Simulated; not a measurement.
Crystal: ZnO (zincite).

```
CELL_PARAMETERS angstrom
3.24931 0.00000 0.00000
-1.62465 2.81398 0.00000
0.00000 0.00000 5.20571
ATOMIC_POSITIONS crystal
Zn 0.66667 0.33333 0.00000
Zn 0.33333 0.66667 0.50000
O 0.33333 0.66667 0.87901
O 0.66667 0.33333 0.37901
```

Base run:

* Program: an electronic-structure code
* Functional: PBE
* Potentials or basis: all-electron LAPW, scalar-relativistic
* Cutoff: 429 eV (chosen from the basis error)
* Basis error allowed: 0.001 eV/atom
* k mesh: 9 × 9 × 5
* Occupations: fermi-dirac, width 0.05 eV
* Spin: no spin polarisation

Its results: band gap on the k mesh 0.82 eV, direct; pressure 4.8 GPa; largest force 0.070 eV/Å.

Problem. The run is repeated on the same cell with these changes: functional from PBE to r2SCAN; basis error allowed from 0.001 eV/atom to 0.002 eV/atom. What comes out?

Solution. Band gap on the k mesh 1.26 eV, direct; pressure -1.1 GPa; largest force 0.070 eV/Å.

Wall-clock times with 4 atoms in the input: PBE single point, 28 s on 2 threads of AMD EPYC 7R43 (Zen 3); r2SCAN band structure, 34 s on 2 threads of Arm Neoverse V2. Each time covers all that its run computed. The hosts were shared, so the times are rough. The program was a development build.
